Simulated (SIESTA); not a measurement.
The system is GaN.

```
CELL_PARAMETERS angstrom
0.00000 2.13524 2.13524
2.13524 0.00000 2.13524
2.13524 2.13524 0.00000
ATOMIC_POSITIONS crystal
Ga 0.00000 0.00000 0.00000
N 0.50000 0.50000 0.50000
```

Measurements of this composition are mostly on another form, of space group No. 186.

* Program: SIESTA 5.4.2
* Task: single point
* Functional: PBE
* Potentials or basis: PseudoDojo 0.4 standard (PBE files)
* Basis: DZP (energy shift 0.002 Ry; radii capped at 9.5 bohr)
* Grid cutoff: 800 Ry
* Energy shift: 0.002 Ry
* k mesh: 11 × 11 × 11
* Occupations: fermi-dirac, width 0.05 eV
* Spin: no spin polarisation

On this cell: pressure 3.5 GPa; largest force zero by symmetry; band gap on the k mesh 0.40 eV, indirect (least direct gap 2.37 eV).

The same run follows on a disturbed copy (atoms moved at random, drawn with an rms of 0.05 Å):

```
Ga N
1.0
     0.00000    2.13524    2.13524
     2.13524    0.00000    2.13524
     2.13524    2.13524    0.00000
Ga N
1 1
Cartesian
  0.0281 -0.0185 0.0077
  2.0992 2.1569 2.0944
```

Problem. What does the disturbed cell give?

Solution. The energy moves by +5.8 meV/atom; pressure 4.4 GPa; largest force 0.259 eV/Å; band gap on the k mesh 0.42 eV, indirect (least direct gap 2.34 eV).

Forces on the atoms (eV/Å):
```
Ga  -0.190  0.111 -0.136
N    0.189 -0.111  0.137
```

Stress tensor (GPa, compression positive):
```
4.99 0.00 0.02
0.00 3.89 0.00
0.02 0.00 4.25
```

Caveats: semicore shells carry a single zeta, which can move pressures by several GPa and volumes by a few percent; an odd mesh through Γ misses points on the zone boundary, where band edges often lie; the basis of atomic orbitals isn't converged, which shifts pressures, moduli and gaps.

Cost: of two timed runs behind this (PBE single point; inputs of 2 atoms), the shorter needed 2.9 min of wall time and the longer 3 min, on one thread of Arm Neoverse V1. Launch command of the longer: `siesta GaN.fdf > GaN.out 2>&1`. The hosts were shared with other jobs, which can slow a run.
